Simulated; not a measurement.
# YZn (Fm-3m): notebook, part 2 of 2

The steps go on from the part before.

## 4. Relaxation of cell and atoms, PBEsol, target pressure 5 GPa, at which the enthalpy is minimised

File input.yaml:

```yaml
crystal:
  lattice:
    - [0.0, 2.962987, 2.962987]
    - [2.962987, 0.0, 2.962987]
    - [2.962987, 2.962987, 0.0]
  atoms:
    - { symbol: "Y", position: [0.0, 0.0, 0.0] }
    - { symbol: Zn, position: [0.5, 0.5, 0.5] }
hamiltonian:
  xc: pbesol
  pseudopotentials: { kind: paw }
kpoints:
  mp_grid: { grid: [8, 8, 8] }
scf:
  occupations: { method: fermi_dirac, width: 0.05 }
output:
  forces: true
  stress: true
  eigenvalues: true
  write_density: true
  write_potential: true
  elf: true
  volumetric_format: npy
relax:
  f_tol: 0.01
  max_steps: 40
  cell: { stress_tol: 0.05, p_target: 5.0 }
```

Potentials or basis: built-in PAW.

Started as:

```
$ dft run input.yaml --threads 2 --pin off --max-ram 5632MiB --backend cpu --events-out ev --progress --plain --runs-dir out
```

The log of the run:

```text
Warning: RAYON_NUM_THREADS=2 ignored (pool sized by the plan → 2); use --threads N
Engine: dft, aarch64-unknown-linux-gnu
Pseudopotentials: kind: paw
Pseudopotential: Y, paw, valence charge 11, recommended cutoff 420 eV (normal), Y.paw
Pseudopotential: Zn, paw, valence charge 12, recommended cutoff 420 eV (normal), Zn.paw
Functional definition: PBEsol
  exchange = pbesol_x
  correlation = pbesol_c
Crystal: 2 atoms, lattice volume = 52.026 Å³
Basis set: ecut = 420 eV, 965 PW (Γ), exchange–correlation on 60×60×60 points (8 copies of the dense FFT grid, shifted against one another)
Bands: 16, of which v1, the nominal top of the filled ones, is band 12 counted from 1 (11 counted from 0)
Symmetry: 48 space group operations
Space group: Fm-3m (ITA 225), of the structure as read, at distance tolerance 3.7e-5 Å
k-points: 29 of 512
Non-local potential: Y, projectors of the file, l = 0: 3, l = 1: 2, l = 2: 2, l = 3: 1
[... 99 lines left out ...]
        4.977429       0.000000      -0.000000
        0.000000       4.977429       0.000000
       -0.000000       0.000000       4.977429
  P = ⅓ Tr σ = 4.9774 GPa (49.774 kbar)
--- Band table (eV; the first three rows and the last of 29) ---
  k-point 0: bands = ["-32.4420", "-12.4066", "-12.4066", "-12.4066", "2.5059", "2.5059", "2.6164", "2.6164", "2.6164", "3.0905", "11.7235", "11.7235", "11.7235", "12.9451", "12.9451", "15.3423"]
  k-point 1: bands = ["-32.4397", "-12.4407", "-12.4118", "-12.4118", "2.5297", "2.5297", "2.6213", "2.6313", "2.6313", "3.3626", "11.1480", "11.6541", "11.6541", "12.4673", "12.4673", "14.8973"]
  k-point 2: bands = ["-32.4339", "-12.5215", "-12.4242", "-12.4242", "2.5876", "2.5876", "2.6343", "2.6685", "2.6685", "4.1375", "9.8308", "10.9041", "10.9041", "12.7222", "12.7222", "14.3858"]
  k-point 28: bands = ["-32.4207", "-12.5452", "-12.5452", "-12.4952", "2.5645", "2.6479", "2.6567", "2.6567", "2.7663", "6.0375", "9.3067", "9.3067", "9.9277", "14.0917", "14.0917", "14.4329"]
--- Relaxed structure (4 steps of the walk, 4 accepted, 1 SCFs on fresh bases) ---
  F+E_penalty+E_count = -7076.04018240 eV   max|allowed force component| = 2.730e-29 eV/Å   (the final SCF, on the basis selected at the relaxed cell)
  cell:  # Å, volume = 45.9884 Å³
    - [2.4839938660366e-34, 2.843628703061162, 2.8436287030611616]
    - [2.8436287030611616, -5.83977404082643e-34, 2.8436287030611616]
    - [2.8436287030611616, 2.843628703061162, -1.954552865743542e-34]
  atoms:
    - { symbol: Y, position: [7.447871786040057e-36, -8.124951039315641e-36, -2.0312377598155473e-35] }
    - { symbol: Zn, position: [0.5, 0.5, 0.5] }
```

Run time: 4.9 s. Hardware: 2 threads of Arm Neoverse V1, shared host; peak memory 0.34 GiB.

Results:

```yaml
Free_energy: -7076.0402 eV
Relaxed_volume: 22.99 Å³/atom
Relaxed_cell: a = 4.021 Å, b = 4.021 Å, c = 4.021 Å, α = 60.00°, β = 60.00°, γ = 60.00°
Space_group_after_relaxing_to_0.05_Å: Fm-3m (No. 225)
Energy_change_on_relaxing_the_enthalpy_is_what_falls: +15.3 meV/atom
Ionic_steps: 5
Pressure_after_relaxing: 5.0 GPa
Band_gap_on_the_k_mesh: none (metal or under the smearing width)
```

The path:
```
step  energy change (eV)  largest force (eV/Å)  volume (Å³)
   1              0.0000                0.0000        52.03
   2              0.0752                0.0000        44.78
   3              0.0234                0.0000        46.21
   4              0.0298                0.0000        45.99
   5              0.0306                0.0000        45.99
```

Final structure:
```
Y Zn
1.0
     0.00000    2.84363    2.84363
     2.84363    0.00000    2.84363
     2.84363    2.84363    0.00000
Y Zn
1 1
Direct
  0.00000 0.00000 0.00000
  0.50000 0.50000 0.50000
```

Levels at points of the mesh, in eV from the Fermi level:
```csv
k point,band 9,band 10,band 11,band 12,band 13,band 14
"(0.00, 0.00, 0.00)",-7.29,-6.81,1.82,1.82,1.82,3.04
"(0.00, 0.00, -0.50)",-7.17,-3.41,-2.92,0.09,0.09,3.89
"(0.00, -0.50, -0.50)",-7.14,-4.45,-0.72,0.03,2.81,2.81
```

Caveat: the plane-wave basis is chosen anew once the cell has moved, so the energies of steps on either side of that aren't comparable; the PAW data sets come from PBE, with cores solved anew for the run's functional, which leaves a small shift of forces and pressure.

## 5. Relaxation of cell and atoms, PBEsol, target pressure 10 GPa, at which the enthalpy is minimised

Changes to input.yaml since step 4:

```diff
@@ -19,6 +19,2 @@
   eigenvalues: true
-  write_density: true
-  write_potential: true
-  elf: true
-  volumetric_format: npy
 relax:
@@ -26,2 +22,2 @@
   max_steps: 40
-  cell: { stress_tol: 0.05, p_target: 5.0 }
+  cell: { stress_tol: 0.05, p_target: 10.0 }
```

Started as:

```
$ dft run input.yaml --threads 2 --pin off --max-ram 5632MiB --backend cpu --events-out ev --progress --plain --runs-dir out
```

Wall time 4.6 s (2 threads of Arm Neoverse V1, shared host); peak memory 0.34 GiB.

It converged, with:

```
Free energy                                            : -7075.9221 eV
Relaxed volume                                         : 21.71 Å³/atom
Relaxed cell                                           : a = 3.945 Å, b = 3.945 Å, c = 3.945 Å, α = 60.00°, β = 60.00°, γ = 60.00°
Space group after relaxing (to 0.05 Å)                 : Fm-3m (No. 225)
Energy change on relaxing (the enthalpy is what falls) : +74.3 meV/atom
Ionic steps                                            : 5
Pressure after relaxing                                : 10.0 GPa
Band gap on the k mesh                                 : none (metal or under the smearing width)
```

The path:
| step | energy change (eV) | largest force (eV/Å) | volume (Å³) |
| --- | --- | --- | --- |
| 1 | 0.0000 | 0.0000 | 52.03 |
| 2 | 0.0752 | 0.0000 | 44.78 |
| 3 | 0.1725 | 0.0000 | 43.03 |
| 4 | 0.1477 | 0.0000 | 43.42 |
| 5 | 0.1486 | 0.0000 | 43.42 |

Final structure:
```
CELL_PARAMETERS angstrom
0.00000 2.78957 2.78957
2.78957 0.00000 2.78957
2.78957 2.78957 0.00000
ATOMIC_POSITIONS crystal
Y 0.00000 0.00000 0.00000
Zn 0.50000 0.50000 0.50000
```

Levels at points of the mesh, in eV from the Fermi level:
```csv
k point,band 7,band 8,band 9,band 10,band 11,band 12,band 13,band 14,band 15,band 16
"(0.00, 0.00, 0.00)",-7.39,-7.39,-7.39,-6.97,1.91,1.91,1.91,3.24,3.24,5.70
"(0.00, 0.00, -0.50)",-7.32,-7.26,-7.26,-3.34,-3.02,0.07,0.07,4.12,4.12,5.13
"(0.00, -0.50, -0.50)",-7.44,-7.22,-7.22,-4.56,-0.64,0.00,3.02,3.02,4.28,4.82
```

Caveat: the volume moved by over 15 %; the plane-wave basis is chosen anew once the cell has moved, so the energies of steps on either side of that aren't comparable; the PAW data sets come from PBE, with cores solved anew for the run's functional, which leaves a small shift of forces and pressure.

## 6. The runs side by side

```csv
cell,target pressure (GPa),gap on the mesh (eV),pressure (GPa)
relaxed,0,none,0.0
relaxed to 2 GPa,2,none,2.0
relaxed to 5 GPa,5,none,5.0
relaxed to 10 GPa,10,none,10.0
```

Alike in all rows: task relaxation of cell and atoms; level PBEsol; potentials or basis built-in PAW; no spin polarisation; k mesh 8 × 8 × 8; cutoff (eV) 420; smearing fermi-dirac 0.05 eV.

Caveats: the plane-wave basis is chosen anew once the cell has moved, so the energies of steps on either side of that aren't comparable; the PAW data sets come from PBE, with cores solved anew for the run's functional, which leaves a small shift of forces and pressure; the volume moved by over 15 % (some runs).

Absolute energies hang on the potentials; compare differences alone.
